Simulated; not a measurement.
# CdS (Greenockite) (P6_3mc): notebook

One crystal, CdS (Greenockite), is run at these levels: PBE, r2SCAN; tasks: Born charges and dielectric tensor, band structure.

Program: an electronic-structure code. These are calculated values, not measurements. Logs are shortened: lines on timing, memory, paths and dates and some standing lists are left out, and cuts for length are marked.

**Experimental background.**

“Isotope dependence of band-gap energy”, 2008, arxiv:0807.2152 quotes, for a bulk crystal of CdS: band gap 2.5809 ± 0.0002 eV.

The results are compared with them further down.

## 1. The crystal as given

It takes space group P6_3mc (No. 186, hexagonal). The conventional cell has a = 4.150 Å, b = 4.150 Å, c = 6.737 Å, α = 90.00°, β = 90.00°, γ = 120.00°. Around Cd (site symmetry 3m) lie 4 S at 2.53 to 2.54 Å. Around S (site symmetry 3m) lie 4 Cd at 2.53 to 2.54 Å.

## 2. Born charges and dielectric tensor, PBE

input.yaml

```yaml
crystal:
  lattice:
    - [4.15, 0.0, 0.0]
    - [-2.075, 3.5940054257, 0.0]
    - [0.0, 0.0, 6.737]
  atoms:
    - { symbol: Cd, position: [0.6666666667, 0.3333333333, 0.5] }
    - { symbol: Cd, position: [0.3333333333, 0.6666666667, 0.0] }
    - { symbol: S, position: [0.6666666667, 0.3333333333, 0.875] }
    - { symbol: S, position: [0.3333333333, 0.6666666667, 0.375] }
hamiltonian:
  xc: pbe
  pseudopotentials: { kind: paw }
kpoints:
  mp_grid: { grid: [7, 7, 4] }
scf:
  occupations: { method: fixed }
output:
  eigenvalues: true
dielectric:
  method: response
```

Potentials or basis: built-in PAW.

Started as:

```bash
$ dft run input.yaml --threads 2 --pin off --max-ram 5632MiB --backend cpu --events-out ev --progress --plain --runs-dir out
```

What it wrote:

```text
Warning: RAYON_NUM_THREADS=2 ignored (pool sized by the plan → 2); use --threads N
Engine: dft, x86_64-unknown-linux-gnu
Pseudopotentials: kind: paw
Pseudopotential: Cd, paw, valence charge 20, recommended cutoff 420 eV (normal), Cd.paw
Pseudopotential: S, paw, valence charge 6, recommended cutoff 420 eV (normal), S.paw
Functional definition: PBE
  parameter kappa = 0.804
  parameter beta = 0.06672455060314922
  exchange = pbe_x(kappa = kappa, mu = beta*pi^2/3)
  correlation = pbe_c(beta = beta)
Crystal: 4 atoms, lattice volume = 100.483 Å³
Basis set: ecut = 420 eV, 1973 PW (Γ), exchange–correlation on 60×60×96 points (8 copies of the dense FFT grid, shifted against one another)
Bands: 32, of which v1, the nominal top of the filled ones, is band 26 counted from 1 (25 counted from 0)
Symmetry: 12 space group operations
k-points: 60 of 196 (irreducible under 2 space group operations, time reversal used)
Non-local potential: Cd, projectors of the file, l = 0: 3, l = 1: 2, l = 2: 2, l = 3: 1
Non-local potential: S, projectors of the file, l = 0: 2, l = 1: 2, l = 2: 2
PAW form: soft (Blöchl's): semilocal exchange-correlation on the pseudo side does not see the compensation charge
PAW one-centre angular grid: Cd, 590 points (default); XC on 64 Gauss nodes
PAW one-centre angular grid: S, 110 points (default); XC on 64 Gauss nodes
Initial density: superposition of atomic densities (neutral atoms: chi_scale 0, normalization atom), corrected by the library's trained network
Initial wavefunctions: pseudopotential atomic-orbital guess
Functional: x = pbe(κ = 0.804, μ = 0.2195149727645171), c = pbe(β = 0.06672455060314922)
SCF iter   1: F=—  HF=-18315.636158 eV  |F-HF|=—  |Δ(HF+E_count)|=         —  Δρ=6.05e-4  dr2=4.57e-4  ethr=1.77e-3  ⟨swp⟩=5.0  Hψ=6498  notcnv=0  defer=239
preconditioner: auto → Resta (q_TF=auto, 2.445 Å⁻¹)  ε∞=4.7  [insulator: Δε(μ)=1.190 eV  Ē_g=11.630 eV  n_scr=22 (ndim 8)  ℏωp=22.2 eV  f_vac=0.131  ε∞_Penn≈4.7]
SCF iter   2: F=—  HF=-18315.637711 eV  |F-HF|=—  |Δ(HF+E_count)|=   1.55e-3  Δρ=3.03e-4  dr2=1.11e-4  ethr=8.79e-7  ⟨swp⟩=2.9  Hψ=4209  notcnv=0  defer=240
SCF iter   3: F=—  HF=-18315.637779 eV  |F-HF|=—  |Δ(HF+E_count)|=   6.87e-5  Δρ=1.07e-4  dr2=9.38e-6  ethr=2.13e-7  ⟨swp⟩=2.0  Hψ=2898  notcnv=0  defer=239
SCF iter   4: F=—  HF=-18315.637798 eV  |F-HF|=—  |Δ(HF+E_count)|=   1.86e-5  Δρ=4.45e-5  dr2=1.91e-6  ethr=1.80e-8  ⟨swp⟩=2.3  Hψ=2877  notcnv=0  defer=115
SCF iter   5: F=—  HF=-18315.637822 eV  |F-HF|=—  |Δ(HF+E_count)|=   2.38e-5  Δρ=9.48e-6  dr2=1.22e-7  ethr=3.67e-9  ⟨swp⟩=2.0  Hψ=2897  notcnv=0  defer=103
SCF iter   6: F=—  HF=-18315.637822 eV  |F-HF|=—  |Δ(HF+E_count)|=   1.87e-7  Δρ=3.20e-6  dr2=1.52e-8  ethr=2.34e-10  ⟨swp⟩=2.0  Hψ=2897  notcnv=0  defer=103
SCF iter   7: F=—  HF=-18315.637822 eV  |F-HF|=—  |Δ(HF+E_count)|=   1.79e-8  Δρ=6.69e-7  dr2=4.54e-10  ethr=2.93e-11  ⟨swp⟩=2.0  Hψ=2886  notcnv=0  defer=103
SCF iter   8: F=-18315.637822 eV  HF=-18315.637822 eV  |F-HF|=7.28e-11  |Δ(HF+E_count)|=   1.15e-9  Δρ=1.50e-7  dr2=3.10e-11  ethr=1.00e-12  ⟨swp⟩=8.0  Hψ=7057  notcnv=0
SCF 1 converged in 8 iterations: F = -18315.637822 eV  dr2 = 3.10e-11
NSCF: frozen V_eff on 6 k-points
DFPT response loops at Γ: preconditioner auto → Resta (q_TF=auto, 2.445 Å⁻¹)  ε∞=7.1 (no band partly filled); β = 1.00, the filter's whole step (`scf.mixing.beta` (0.50) is not read by the response loops at its default; to damp them type it under 1.00, their step now; it binds the ground state too); Broyden in place of MSR1
── the response to a field inside a basis, on 10×10×6 k-points: an SCF that follows is theirs, and a resumed run solves both again ──
Bands: 27, of which v1, the nominal top of the filled ones, is band 26 counted from 1 (25 counted from 0)
k-points: 90
Initial density: handed on by an earlier stage of this run
Initial wavefunctions: pseudopotential atomic-orbital guess (no wavefunctions were taken with the density)
Eigensolver: Dense (90 Hₖ)
SCF iter   1: F=—  HF=-18315.622203 eV  |F-HF|=—  |Δ(HF+E_count)|=         —  Δρ=2.76e-4  dr2=1.29e-5  ethr=1.00e-1
preconditioner: auto → Resta (q_TF=auto, 2.445 Å⁻¹)  ε∞=6.4  [insulator: Δε(μ)=1.335 eV  Ē_g=9.603 eV  n_scr=22 (ndim 8)  ℏωp=22.2 eV  f_vac=0.128  ε∞_Penn≈6.4]
SCF iter   2: F=—  HF=-18315.622212 eV  |F-HF|=—  |Δ(HF+E_count)|=   9.48e-6  Δρ=1.40e-4  dr2=4.29e-6  ethr=2.48e-8
SCF iter   3: F=—  HF=-18315.622217 eV  |F-HF|=—  |Δ(HF+E_count)|=   4.89e-6  Δρ=3.03e-5  dr2=2.31e-7  ethr=8.25e-9
SCF iter   4: F=-18315.622217 eV  HF=-18315.622217 eV  |F-HF|=2.47e-8  |Δ(HF+E_count)|=   1.82e-7  Δρ=4.18e-6  dr2=2.68e-8  ethr=4.44e-10
SCF 1 converged in 4 iterations: F = -18315.622217 eV  dr2 = 2.68e-8
DFPT response loops at Γ: preconditioner auto → Resta (q_TF=auto, 2.445 Å⁻¹)  ε∞=6.7 (no band partly filled); β = 1.00, the filter's whole step (`scf.mixing.beta` (0.50) is not read by the response loops at its default; to damp them type it under 1.00, their step now; it binds the ground state too); Broyden in place of MSR1
SCF converged after 8 iterations
Free energy (F): -18315.637822 eV
Harris-Foulkes:  -18315.637822 eV  (|F-HF|=7.28e-11)
Internal energy: -18315.637822 eV  (E = F + TS)
E sigma→0 (E₀):  -18315.637822 eV
Fermi energy:    6.731692 eV
--- Per-component energies (eV) ---
  E_band       = -1020.665190
  E_kinetic    = 1223.477764
  E_local      = -8071.794591  (includes V_loc(G=0)·N_el)
  E_nonlocal   = 124.357797
  E_hartree    = 3706.038479
  E_xc         = -547.680268
  E_vxc        = -618.076061  (∫ρ·V_xc dr)
  E_paw        = -9367.644809  (= ΣΔE_a)
  E_vpaw       = -1090.707280  (= ΣTr[D̂ρ^β])
  E_aug_tail   = 0.000032  (compensation charges beyond the density's cutoff)
  E_ewald      = -5382.392226
  E_smearing   = -0.000000  (= −TS)
  E_closure    = -0.000000  (closes the sum)
  Σ components = -18315.637822   (vs F -18315.637822, Δ=0.00e0)
--- Band table (eV; the first three rows and the last of 60) ---
  k-point 0: bands = ["-94.5375", "-94.5375", "-55.6104", "-55.6104", "-55.6103", "-55.6103", "-55.6102", "-55.6095", "-5.5605", "-5.1338", "-0.9350", "-0.9130", "-0.9130", "-0.8273", "-0.8273", "-0.5140", "-0.5140", "-0.4248", "-0.4248", "-0.0903", "2.4049", "5.9765", "5.9765", "6.6889", "6.7317", "6.7317", "7.9277", "9.5227", "13.1914", "13.1914", "13.5174", "14.2897"]
  k-point 1: bands = ["-94.5375", "-94.5375", "-55.6104", "-55.6104", "-55.6103", "-55.6103", "-55.6101", "-55.6096", "-5.4965", "-5.1938", "-0.9038", "-0.9038", "-0.8891", "-0.8433", "-0.8433", "-0.4981", "-0.4981", "-0.4349", "-0.4349", "-0.3551", "3.0106", "5.6996", "6.0807", "6.0807", "6.6141", "6.6141", "8.8119", "9.5955", "13.0352", "13.2610", "13.2610", "13.7992"]
  k-point 2: bands = ["-94.5375", "-94.5375", "-55.6103", "-55.6103", "-55.6103", "-55.6103", "-55.6098", "-55.6098", "-5.3432", "-5.3432", "-0.8769", "-0.8769", "-0.8769", "-0.8769", "-0.7096", "-0.7096", "-0.4636", "-0.4636", "-0.4636", "-0.4636", "4.2853", "4.2853", "6.3408", "6.3408", "6.3408", "6.3408", "9.5729", "9.5729", "12.9037", "12.9037", "13.5392", "13.5392"]
  k-point 59: bands = ["-94.5375", "-94.5375", "-55.6107", "-55.6107", "-55.6105", "-55.6104", "-55.6099", "-55.6097", "-5.1797", "-5.0430", "-0.8153", "-0.8032", "-0.7123", "-0.6789", "-0.5766", "-0.5490", "-0.4656", "-0.4471", "-0.3100", "0.0062", "2.8729", "3.5033", "4.5578", "4.8561", "5.6069", "5.8649", "10.4626", "11.3148", "12.1340", "12.5923", "13.5313", "14.0370"]
--- Dielectric response (ions clamped): 3 representative field directions + reference, inside a basis on a mesh of 600 k-points (Σ response iterations 15) ---
  ε∞ (high-frequency dielectric tensor):
        5.994853     0.000000     0.000000
        0.000000     5.994853    -0.000000
        0.000000    -0.000000     6.095595
  Born effective charges Z* (e; rows j = field, columns β = displacement):
    site 0:
         2.13337    0.00000    0.00000
         0.00000    2.13337    0.00000
         0.00000    0.00000    2.22136
    site 1:
         2.13337    0.00000    0.00000
         0.00000    2.13337   -0.00000
         0.00000   -0.00000    2.22136
    site 2:
        -2.13337    0.00000   -0.00000
         0.00000   -2.13337    0.00000
        -0.00000    0.00000   -2.22136
    site 3:
        -2.13337   -0.00000   -0.00000
        -0.00000   -2.13337   -0.00000
        -0.00000   -0.00000   -2.22136
  Z* charge neutrality: 5.897e-3 e pre-enforcement
  solved inside a basis spanned on kpoints, on 10×10×6 k-points transformed towards the longest dipole: ε∞ is read to err by 2.8e-2, Z* by 2.7e-2 e (field_mesh: kpoints solves on kpoints); Z* is corrected for what the basis lacks
```

Run time: 3.1 min. Hardware: 2 threads of Intel Xeon at 2.50GHz (Skylake/Cascade Lake), shared host; peak memory 1.1 GiB.

What came out:

| Quantity | Value |
| --- | --- |
| Free energy | -18315.6378 eV |
| Band gap on the k mesh | 1.20 eV, direct |
| Electronic dielectric tensor (diagonal) | 5.99, 5.99, 6.10 |
| Born charges (mean of the diagonal) | Cd +2.16; S -2.16 e |

Levels at points of the mesh, in eV from the valence-band top:
```tsv
k point	band 24	band 25	band 26	band 27	band 28	band 29
(0.00, 0.00, 0.00)	-0.04	0.00	0.00	1.20	2.79	6.46
(0.00, 0.00, -0.50)	-0.39	-0.39	-0.39	2.84	2.84	6.17
```

Electronic dielectric tensor:
```
5.99 0.00 0.00
0.00 5.99 0.00
0.00 0.00 6.10
```

Born effective charge tensors (e):
atom 1, Cd
```
2.13 0.00 0.00
0.00 2.13 0.00
0.00 0.00 2.22
```
atom 2, Cd
```
2.13 0.00 0.00
0.00 2.13 0.00
0.00 0.00 2.22
```
atom 3, S
```
-2.13  0.00  0.00
 0.00 -2.13  0.00
 0.00  0.00 -2.22
```
atom 4, S
```
-2.13  0.00  0.00
 0.00 -2.13  0.00
 0.00  0.00 -2.22
```

Caveat: odd divisions of the mesh miss points on the zone boundary, where band edges often lie, so the gap on the mesh can be too wide.

## 3. Band structure, r2SCAN, spin-orbit coupling, no magnetisation

input.yaml

```yaml
crystal:
  lattice:
    - [4.15, 0.0, 0.0]
    - [-2.075, 3.5940054257, 0.0]
    - [0.0, 0.0, 6.737]
  atoms:
    - { symbol: Cd, position: [0.6666666667, 0.3333333333, 0.5] }
    - { symbol: Cd, position: [0.3333333333, 0.6666666667, 0.0] }
    - { symbol: S, position: [0.6666666667, 0.3333333333, 0.875] }
    - { symbol: S, position: [0.3333333333, 0.6666666667, 0.375] }
hamiltonian:
  xc: r2scan
  pseudopotentials: { kind: paw_fr }
magnetization:
  noncollinear: true
  spin_orbit: true
kpoints:
  mp_grid: { grid: [5, 5, 3] }
  band_path:
    path:
      - [[0.0, 0.0, 0.0], [0.5, 0.0, 0.0], [0.3333333333, 0.3333333333, 0.0], [0.0, 0.0, 0.0], [0.0, 0.0, 0.5], [0.5, 0.0, 0.5], [0.3333333333, 0.3333333333, 0.5], [0.0, 0.0, 0.5]]
      - [[0.5, 0.0, 0.5], [0.5, 0.0, 0.0]]
      - [[0.3333333333, 0.3333333333, 0.0], [0.3333333333, 0.3333333333, 0.5]]
    npoints: 14
scf:
  occupations: { method: fermi_dirac, width: 0.05 }
  n_extra_bands: 10
output:
  forces: true
  stress: true
  eigenvalues: true
  fatbands: true
```

Potentials or basis: built-in PAW.

Started as:

```bash
$ dft run input.yaml --threads 2 --pin off --max-ram 5632MiB --backend cpu --events-out ev --progress --plain --runs-dir out
```

What it wrote:

```text
Warning: RAYON_NUM_THREADS=2 ignored (pool sized by the plan → 2); use --threads N
scf.n_extra_bands = 10 over 52 filled bands (N_el = 52.0): the run solves 62 bands
[... 1 set-up line as earlier in the session ...]
Pseudopotentials: kind: paw_fr
[... 80 lines left out ...]
--- Band table (eV; the first three rows and the last of 10) ---
  k-point 0: bands = ["-97.5453", "-97.5453", "-97.5453", "-97.5453", "-61.6954", "-61.6954", "-61.6953", "-61.6953", "-55.9729", "-55.9729", "-55.9728", "-55.9728", "-55.9726", "-55.9726", "-55.9723", "-55.9723", "-6.3200", "-6.3200", "-5.8930", "-5.8930", "-1.7374", "-1.7374", "-1.7301", "-1.7301", "-1.6722", "-1.6722", "-1.3143", "-1.3143", "-1.2162", "-1.2162", "-1.0418", "-1.0418", "-0.8920", "-0.8920", "-0.8828", "-0.8828", "-0.7287", "-0.7287", "-0.4260", "-0.4260", "2.0860", "2.0860", "5.6789", "5.6789", "5.7158", "5.7158", "6.4139", "6.4139", "6.4653", "6.4653", "6.4808", "6.4808", "8.1234", "8.1234", "9.7221", "9.7221", "13.2394", "13.2394", "13.5710", "13.5710", "13.8434", "13.8434"]
  k-point 1: bands = ["-97.5453", "-97.5453", "-97.5453", "-97.5453", "-61.6954", "-61.6954", "-61.6953", "-61.6953", "-55.9728", "-55.9728", "-55.9728", "-55.9728", "-55.9727", "-55.9727", "-55.9725", "-55.9725", "-6.2106", "-6.2106", "-5.9961", "-5.9961", "-1.7237", "-1.7237", "-1.6913", "-1.6913", "-1.6577", "-1.6577", "-1.4451", "-1.4451", "-1.1753", "-1.1753", "-1.0668", "-1.0668", "-0.8676", "-0.8676", "-0.8425", "-0.8425", "-0.7657", "-0.7657", "-0.7229", "-0.7229", "3.1069", "3.1069", "5.0047", "5.0047", "5.8624", "5.8624", "5.8994", "5.8994", "6.2497", "6.2497", "6.2815", "6.2815", "9.3170", "9.3170", "9.8305", "9.8305", "13.0315", "13.0315", "13.4935", "13.4935", "13.6208", "13.6208"]
  k-point 2: bands = ["-97.5454", "-97.5454", "-97.5453", "-97.5453", "-61.6955", "-61.6955", "-61.6953", "-61.6953", "-55.9730", "-55.9729", "-55.9729", "-55.9729", "-55.9728", "-55.9728", "-55.9724", "-55.9724", "-6.1907", "-6.1905", "-5.8411", "-5.8387", "-1.7355", "-1.6904", "-1.6678", "-1.6288", "-1.6024", "-1.5937", "-1.4225", "-1.1671", "-1.1540", "-1.1412", "-1.0307", "-0.9880", "-0.8944", "-0.8689", "-0.8652", "-0.8458", "-0.7490", "-0.7362", "-0.4403", "-0.2953", "2.3377", "2.3604", "4.4420", "4.4678", "5.0093", "5.0333", "5.2664", "5.2738", "6.1103", "6.1477", "6.2045", "6.2262", "9.4917", "9.5060", "10.7615", "10.7651", "12.4784", "12.4886", "13.5194", "13.5812", "13.8853", "13.9189"]
  k-point 9: bands = ["-97.5453", "-97.5453", "-97.5453", "-97.5453", "-61.6955", "-61.6955", "-61.6955", "-61.6955", "-55.9732", "-55.9732", "-55.9731", "-55.9731", "-55.9727", "-55.9727", "-55.9726", "-55.9726", "-5.8354", "-5.8350", "-5.7943", "-5.7934", "-1.6570", "-1.6344", "-1.5399", "-1.5382", "-1.4543", "-1.4000", "-1.3000", "-1.2364", "-0.9935", "-0.9829", "-0.9324", "-0.8976", "-0.8348", "-0.8137", "-0.7668", "-0.7412", "-0.4649", "-0.4331", "-0.3243", "-0.2643", "2.4041", "2.4087", "2.6263", "2.6346", "4.0163", "4.0196", "4.7077", "4.7136", "4.9230", "4.9533", "5.3524", "5.3580", "10.9145", "10.9193", "11.5432", "11.5494", "12.5649", "12.5659", "12.5972", "12.6291", "13.3730", "13.4310"]
```

Run time: 3.7 min. Hardware: 2 threads of Intel Xeon at 2.50GHz (Skylake/Cascade Lake), shared host; peak memory 1.3 GiB.

Results:

```
Free energy             : -18334.4786 eV
Pressure                : 0.6 GPa
Largest force           : 0.068 eV/Å
Band gap on the k mesh  : 1.64 eV, direct
Band gap along the path : 1.64 eV, direct
```

Forces in eV/Å, atoms in the order of the input:
```
Cd   0.000  0.000 -0.068
Cd   0.000  0.000 -0.068
S    0.000  0.000  0.068
S    0.000  0.000  0.068
```

Levels at the corners of the path, in eV from the valence-band top:
| point | band 48 | band 49 | band 50 | band 51 | band 52 | band 53 | band 54 | band 55 | band 56 | band 57 |
| --- | --- | --- | --- | --- | --- | --- | --- | --- | --- | --- |
| Γ | -0.07 | -0.02 | -0.02 | 0.00 | 0.00 | 1.64 | 1.64 | 3.24 | 3.24 | 6.76 |
| M | -1.90 | -1.32 | -1.32 | -0.75 | -0.75 | 4.16 | 4.16 | 4.25 | 4.25 | 5.40 |
| K | -1.87 | -1.87 | -1.84 | -1.64 | -1.64 | 4.89 | 4.89 | 5.54 | 5.58 | 5.59 |
| Γ | -0.07 | -0.02 | -0.02 | 0.00 | 0.00 | 1.64 | 1.64 | 3.24 | 3.24 | 6.76 |
| A | -0.43 | -0.39 | -0.39 | -0.39 | -0.39 | 3.28 | 3.28 | 3.28 | 3.28 | 6.59 |
| L | -1.37 | -1.34 | -1.34 | -1.34 | -1.34 | 3.86 | 3.86 | 3.86 | 3.86 | 5.80 |
| H | -2.42 | -1.14 | -1.14 | -1.13 | -1.13 | 4.84 | 4.84 | 4.88 | 4.88 | 6.35 |
| A | -0.43 | -0.39 | -0.39 | -0.39 | -0.39 | 3.28 | 3.28 | 3.28 | 3.28 | 6.59 |
| L | -1.37 | -1.34 | -1.34 | -1.34 | -1.34 | 3.86 | 3.86 | 3.86 | 3.86 | 5.80 |
| M | -1.90 | -1.32 | -1.32 | -0.75 | -0.75 | 4.16 | 4.16 | 4.25 | 4.25 | 5.40 |
| K | -1.87 | -1.87 | -1.84 | -1.64 | -1.64 | 4.89 | 4.89 | 5.54 | 5.58 | 5.59 |
| H | -2.42 | -1.14 | -1.14 | -1.13 | -1.13 | 4.84 | 4.84 | 4.88 | 4.88 | 6.35 |

Caveat: the PAW data sets come from PBE, with cores solved anew for the run's functional, which leaves a small shift of forces and pressure.

## 4. How close it comes

Step 2. Against the measured gap of CdS, 2.5809 eV (quoted in “Isotope dependence of band-gap energy”, 2008, arxiv:0807.2152), the calculated 1.20 eV is off by -1.38 eV. So large a miss can be the level of theory's own, or it may mean another phase, state or a wrong row. Spin-orbit coupling on Cd is left out. The value is that of PBE, without temperature or zero-point motion. Semilocal functionals fall short of measured gaps as a rule.

Step 3. Measured gap of CdS: 2.5809 eV (quoted in “Isotope dependence of band-gap energy”, 2008, arxiv:0807.2152). This calculation gives 1.64 eV (-0.94 eV). The value is that of r2SCAN, without temperature or zero-point motion.
